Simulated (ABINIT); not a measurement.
The system is Ta2Se.

```
CELL_PARAMETERS angstrom
3.37500 0.00000 0.00000
0.00000 3.37500 0.00000
0.00000 0.00000 9.83200
ATOMIC_POSITIONS crystal
Ta 0.00000 0.50000 0.92240
Ta 0.50000 0.00000 0.07760
Ta 0.00000 0.50000 0.24470
Ta 0.50000 0.00000 0.75530
Se 0.00000 0.50000 0.63350
Se 0.50000 0.00000 0.36650
```

Base run:

```yaml
Program: ABINIT 10.8.3 (patched build)
Functional: PBEsol
Potentials_or_basis: JTH PAW PBE v2.0
Cutoff: 517 eV
k_mesh: 8 × 8 × 3
Occupations: fermi-dirac, width 0.05 eV
Spin: no spin polarisation
```

Its results: band gap on the k mesh none (metal or under the smearing width); pressure -2.8 GPa; largest force 0.181 eV/Å.

Question: The run is repeated on the same cell with these changes: functional from PBEsol to LDA; potentials or basis from JTH PAW PBE v2.0 to JTH PAW LDA v2.0. What comes out?

Answer: Band gap on the k mesh none (metal or under the smearing width); pressure -6.9 GPa; largest force 0.297 eV/Å.

Caveats: the PAW data sets were made with another functional, which shifts forces and pressure a little (some runs); spin-orbit coupling is left out, which moves the levels of the heavy elements (some runs).

Wall times with 6 atoms in the input: PBEsol single point, 3 min on one thread of Arm Neoverse V2; LDA band structure, 13 min on one thread of Arm Neoverse V1. Launch command: `abinit run.abi > log 2>&1`. Each time covers all that its run computed. The hosts were shared with other jobs, which can slow a run.
